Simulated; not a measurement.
# AlP (P1): convergence with n extra bands

Aim: find how far n extra bands must go before the results for AlP settle, at PBE. This setting moves, with any that are tied to it; all else stays.

All numbers are computed with an electronic-structure code; they aren't measurements. Logs are shortened: lines on timing, memory, paths and dates and some standing lists are left out, and cuts for length are marked.

### 1 The cell of the first run

The typed cell holds 2 atoms: a = 3.854 Å, b = 3.854 Å, c = 3.854 Å, α = 60.00°, β = 60.00°, γ = 60.00°.

The cell isn't the ideal one: atoms moved at random, drawn with an rms of 0.05 Å.

### 2 With n extra bands 1

input.yaml

```yaml
crystal:
  lattice:
    - [0.0, 2.7255, 2.7255]
    - [2.7255, 0.0, 2.7255]
    - [2.7255, 2.7255, 0.0]
  atoms:
    - { symbol: P, position: [0.76755, 0.748622, 0.730921] }
    - { symbol: Al, position: [0.003879, -0.008762, -0.00151] }
hamiltonian:
  xc: pbe
  pseudopotentials: { kind: paw }
kpoints:
  mp_grid: { grid: [6, 6, 6] }
scf:
  occupations: { method: cold, width: 0.05 }
  n_extra_bands: 1
output:
  forces: true
  stress: true
  eigenvalues: true
```

Potentials or basis: built-in PAW.

The run is started by

```console
> dft run input.yaml --threads 2 --pin off --max-ram 5632MiB --backend cpu --events-out ev --progress --plain --runs-dir out
```

Standard output:

```text
Warning: RAYON_NUM_THREADS=2 ignored (pool sized by the plan → 2); use --threads N
scf.n_extra_bands = 1 over 4 filled bands (N_el = 8.0): the run solves 5 bands
Engine: dft, x86_64-unknown-linux-gnu
Pseudopotentials: kind: paw
Pseudopotential: P, paw, valence charge 5, recommended cutoff 420 eV (normal), P.paw
Pseudopotential: Al, paw, valence charge 3, recommended cutoff 420 eV (normal), Al.paw
Functional definition: PBE
  parameter kappa = 0.804
  parameter beta = 0.06672455060314922
  exchange = pbe_x(kappa = kappa, mu = beta*pi^2/3)
  correlation = pbe_c(beta = beta)
Crystal: 2 atoms, lattice volume = 40.492 Å³
Basis set: ecut = 420 eV, 749 PW (Γ), exchange–correlation on 54×54×54 points (8 copies of the dense FFT grid, shifted against one another)
Bands: 5, of which v1, the nominal top of the filled ones, is band 4 counted from 1 (3 counted from 0)
Symmetry: 1 space group operations
Space group: P1 (ITA 1), of the structure as read, at distance tolerance 3.4e-5 Å
k-points: 112 of 216 (time reversal used)
Non-local potential: P, projectors of the file, l = 0: 2, l = 1: 2, l = 2: 2
Non-local potential: Al, projectors of the file, l = 0: 2, l = 1: 2, l = 2: 1
PAW form: soft (Blöchl's): semilocal exchange-correlation on the pseudo side does not see the compensation charge
PAW one-centre angular grid: P, 110 points (default); XC on 64 Gauss nodes
PAW one-centre angular grid: Al, 110 points (default); XC on 64 Gauss nodes
Initial density: superposition of atomic densities (neutral atoms: chi_scale 0, normalization atom), corrected by the library's trained network
Initial wavefunctions: pseudopotential atomic-orbital guess
Functional: x = pbe(κ = 0.804, μ = 0.2195149727645171), c = pbe(β = 0.06672455060314922)
SCF iter   1: F=—  HF=-1294.402811 eV  |F-HF|=—  |Δ(HF+E_count)|=         —  Δρ=1.07e-3  dr2=7.37e-4  ethr=1.77e-3  ⟨swp⟩=6.2  Hψ=6321  notcnv=0
preconditioner: auto → none  [insulator: Δε(μ)=1.379 eV  Ē_g=7.817 eV  σ=0.050 eV  W_gap=1.00  n_scr=8 (ndim 8)  ℏωp=16.5 eV  f_vac=0.000  D(μ)=-0.00/eV (n_scr^D=0)  ε∞_Penn≈5.5]
SCF iter   2: F=—  HF=-1294.402657 eV  |F-HF|=—  |Δ(HF+E_count)|=   1.54e-4  S|Δr|=    0.00e0  Δρ=3.42e-4  dr2=2.91e-5  ethr=9.22e-6  ⟨swp⟩=2.3  Hψ=1984  notcnv=0
SCF iter   3: F=—  HF=-1294.402706 eV  |F-HF|=—  |Δ(HF+E_count)|=   4.88e-5  S|Δr|=    0.00e0  Δρ=1.50e-4  dr2=5.23e-6  ethr=3.64e-7  ⟨swp⟩=2.3  Hψ=982  notcnv=0
SCF iter   4: F=-1294.402716 eV  HF=-1294.402716 eV  |F-HF|=3.33e-8  |Δ(HF+E_count)|=   1.05e-5  S|Δr|=    0.00e0  Δρ=1.09e-5  dr2=7.87e-8  ethr=1.25e-9  ⟨swp⟩=5.8  Hψ=4248  notcnv=0
SCF 1 converged in 4 iterations: F = -1294.402716 eV  dr2 = 7.87e-8
SCF converged after 4 iterations
Stability not checked: this state was not tested for a lower state beside it, because cold or Methfessel-Paxton smearing, or corrected tetrahedra, fill the levels in a way that the test cannot read (fill_not_monotonic; see scf.lower_state_search)
Free energy (F): -1294.402716 eV
Harris-Foulkes:  -1294.402716 eV  (|F-HF|=3.33e-8)
Internal energy: -1294.402716 eV  (E = F + TS)
E sigma→0 (E₀):  -1294.402716 eV
Fermi energy:    5.990421 eV
Step filling:    the computed levels leave a gap of 1.3926 eV = 27.9 smearing widths at the electron count; against every level under it full and every level over it empty, smearing changes F+E_penalty+E_count by +8.75e-90 meV and its σ→0 estimate by -5.28e-86 meV
--- Per-component energies (eV) ---
  E_band       = 5.156219
  E_kinetic    = 94.173715
  E_local      = -81.972735  (includes V_loc(G=0)·N_el)
  E_nonlocal   = 44.727255
  E_hartree    = 24.938353
  E_xc         = -101.687925
  E_vxc        = -90.250981  (∫ρ·V_xc dr)
  E_paw        = -1036.955388  (= ΣΔE_a)
  E_vpaw       = -11.399943  (= ΣTr[D̂ρ^β])
  E_aug_tail   = 0.000001  (compensation charges beyond the density's cutoff)
  E_ewald      = -237.625993
  E_smearing   = 0.000000  (= −TS)
  E_closure    = -0.000000  (closes the sum)
  Σ components = -1294.402716   (vs F -1294.402716, Δ=0.00e0)
--- Forces (eV/Å), atoms counted from 1 ---
  atom   1  P      0.30996552     0.16245048    -0.60584092
  atom   2  Al    -0.30997605    -0.16245568     0.60586324
  max |Σ_I F_I| component: 2.23e-5 eV/Å
--- Stress (GPa, compression-positive) ---
        2.967485       2.049617      -0.513668
        2.049615       3.005030      -1.034684
       -0.513670      -1.034689       2.825248
  P = ⅓ Tr σ = 2.9326 GPa (29.326 kbar)
--- Band table (eV; the first three rows and the last of 112) ---
  k-point 0: bands = ["-6.4342", "4.9027", "5.1229", "5.2589", "8.4419"]
  k-point 1: bands = ["-6.1257", "3.0910", "4.8571", "4.9978", "8.7894"]
  k-point 2: bands = ["-5.3162", "0.6259", "4.4682", "4.6087", "8.2121"]
  k-point 111: bands = ["-4.7370", "-0.4776", "4.2072", "4.4817", "7.9322"]
```

It took 3.9 s on 2 threads of Intel Xeon at 2.50GHz (Skylake/Cascade Lake), shared host; peak memory 0.35 GiB.

Results:

```yaml
Free_energy: -1294.4027 eV
Pressure: 2.9 GPa
Largest_force: 0.700 eV/Å
Band_gap_on_the_k_mesh: 1.39 eV, indirect (least direct gap 3.18 eV)
```

### 3 With n extra bands 2

Changes to input.yaml since step 2:

```diff
@@ -15,3 +15,3 @@
   occupations: { method: cold, width: 0.05 }
-  n_extra_bands: 1
+  n_extra_bands: 2
 output:
```

Potentials or basis: built-in PAW.

The run is started by

```console
> dft run input.yaml --threads 2 --pin off --max-ram 5632MiB --backend cpu --events-out ev --progress --plain --runs-dir out
```

Run time: 4.1 s. Hardware: 2 threads of Intel Xeon at 2.50GHz (Skylake/Cascade Lake), shared host; peak memory 0.35 GiB.

What came out:

```yaml
Free_energy: -1294.4027 eV
Pressure: 2.9 GPa
Largest_force: 0.700 eV/Å
Band_gap_on_the_k_mesh: 1.39 eV, indirect (least direct gap 3.18 eV)
```

### 4 With n extra bands 4

Changes to input.yaml since step 3:

```diff
@@ -15,3 +15,3 @@
   occupations: { method: cold, width: 0.05 }
-  n_extra_bands: 2
+  n_extra_bands: 4
 output:
```

The run is started by

```console
> dft run input.yaml --threads 2 --pin off --max-ram 5632MiB --backend cpu --events-out ev --progress --plain --runs-dir out
```

Wall time 4.1 s (2 threads of Intel Xeon at 2.50GHz (Skylake/Cascade Lake), shared host); peak memory 0.36 GiB.

What came out:

```yaml
Free_energy: -1294.4027 eV
Pressure: 2.9 GPa
Largest_force: 0.700 eV/Å
Band_gap_on_the_k_mesh: 1.39 eV, indirect (least direct gap 3.18 eV)
```

### 5 With n extra bands 8

Changes to input.yaml since step 4:

```diff
@@ -15,3 +15,3 @@
   occupations: { method: cold, width: 0.05 }
-  n_extra_bands: 4
+  n_extra_bands: 8
 output:
```

The run is started by

```console
> dft run input.yaml --threads 2 --pin off --max-ram 5632MiB --backend cpu --events-out ev --progress --plain --runs-dir out
```

Run time: 4.9 s. Hardware: 2 threads of Intel Xeon at 2.50GHz (Skylake/Cascade Lake), shared host; peak memory 0.37 GiB.

Results (log left out):

| Item | Value |
| --- | --- |
| Free energy | -1294.4027 eV |
| Pressure | 2.9 GPa |
| Largest force | 0.700 eV/Å |
| Band gap on the k mesh | 1.39 eV, indirect (least direct gap 3.18 eV) |

### 6 With n extra bands 16

Changes to input.yaml since step 5:

```diff
@@ -15,3 +15,3 @@
   occupations: { method: cold, width: 0.05 }
-  n_extra_bands: 8
+  n_extra_bands: 16
 output:
```

Potentials or basis: built-in PAW.

The run is started by

```console
> dft run input.yaml --threads 2 --pin off --max-ram 5632MiB --backend cpu --events-out ev --progress --plain --runs-dir out
```

Wall time 5.5 s (2 threads of Intel Xeon at 2.50GHz (Skylake/Cascade Lake), shared host); peak memory 0.4 GiB.

The run converged. Its results:

| Property | Result |
| --- | --- |
| Free energy | -1294.4027 eV |
| Pressure | 2.9 GPa |
| Largest force | 0.700 eV/Å |
| Band gap on the k mesh | 1.39 eV, indirect (least direct gap 3.18 eV) |

### 7 With n extra bands 32

Changes to input.yaml since step 6:

```diff
@@ -15,3 +15,3 @@
   occupations: { method: cold, width: 0.05 }
-  n_extra_bands: 16
+  n_extra_bands: 32
 output:
```

The run is started by

```console
> dft run input.yaml --threads 2 --pin off --max-ram 5632MiB --backend cpu --events-out ev --progress --plain --runs-dir out
```

It took 8.7 s on 2 threads of Intel Xeon at 2.50GHz (Skylake/Cascade Lake), shared host; peak memory 0.45 GiB.

The run converged. Its results:

```
Free energy            : -1294.4027 eV
Pressure               : 2.9 GPa
Largest force          : 0.700 eV/Å
Band gap on the k mesh : 1.39 eV, indirect (least direct gap 3.18 eV)
```

### 8 Result

```tsv
n extra bands	energy less the tightest run, at zero smearing (meV/atom)	SCF cycles	CPU time (s)	peak memory (GiB)
1	0.00	4	6.5	0.35
2	0.00	5	6.3	0.35
4	0.00	5	6.7	0.36
8	0.00	5	8.8	0.37
16	0.00	5	11	0.4
32	0.00	5	17	0.45
```

Against the tightest run, the energy stays within 1 meV/atom from 1 on. The tightest run that finished is the yardstick and may itself not be fully converged.
